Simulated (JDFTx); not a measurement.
MnI2:

```
CELL_PARAMETERS angstrom
4.16000 0.00000 0.00000
-2.08000 3.60267 0.00000
0.00000 0.00000 6.82000
ATOMIC_POSITIONS crystal
I 0.66667 0.33333 0.75000
I 0.33333 0.66667 0.25000
Mn 0.00000 0.00000 0.00000
```

| Item | Value |
| --- | --- |
| Program | JDFTx 1.7.0 (patched build) |
| Task | relaxation of cell and atoms |
| Functional | LDA |
| Potentials or basis | PseudoDojo-SR-LDA-0.4.1-standard with smoothed tails |
| Cutoff | 1306 eV |
| Density cutoff | 10449 eV |
| k mesh | 3 × 3 × 2 |
| Occupations | fermi-dirac, width 0.05 eV |
| Spin | collinear spin, ferromagnetic start |
| Starting moments | [0.0, 0.0, 4.0] μB |

At the start: pressure -3.4 GPa; volume 34.07 Å³/atom.

Q: Where does the relaxation end?

A: Over 15 steps the energy falls by 43.7 meV/atom and the volume is 31.26 Å³/atom (-8.2 %); space group P-3m1 (No. 164, to 0.05 Å); moment 5.00 μB per cell.

Step by step:
```
step  energy change (eV)  largest force (eV/Å)  pressure (GPa)  volume (Å³)
   1              0.0000                0.6620           -3.35       102.21
   2             -0.0427                0.5332           -2.85       101.29
   3             -0.1157                0.1333           -1.16        98.39
   4             -0.1239                0.0135           -0.44        97.07
   5             -0.1252                0.0398           -0.26        96.55
   6             -0.1263                0.0620           -0.06        95.87
   7             -0.1275                0.0879            0.28        94.50
   8             -0.1278                0.0937            0.46        93.63
   9             -0.1286                0.0644            0.54        92.56
  10             -0.1308                0.0235            0.04        93.19
  11             -0.1309                0.0281           -0.06        93.54
  12             -0.1309                0.0273           -0.08        93.64
  13             -0.1309                0.0124           -0.08        93.83
  14             -0.1309                0.0008           -0.04        93.83
  15             -0.1310                0.0029           -0.02        93.79
```

Final structure:
```xyz
3
Lattice="4.0809 0.0000 0.0000 -2.0405 3.5342 0.0000 0.0000 0.0000 6.5027" Properties=species:S:1:pos:R:3 pbc="T T T"
I     2.0405    1.1781    4.9163
I     0.0000    2.3561    1.5864
Mn    0.0000    0.0000    0.0000
```

Caveat: the k mesh is coarse (spacing up to 0.58 Å⁻¹), so the values aren't converged; the plane waves are those of the starting cell, so after so large a change of volume the result is rough.

Run time: the LDA cell relaxation behind this (3 atoms in its input) took 19 min on 2 threads of Arm Neoverse V2. Command: `jdftx -c 2 -i MnI2.in -o MnI2.out`. The host was shared, so the time is rough.
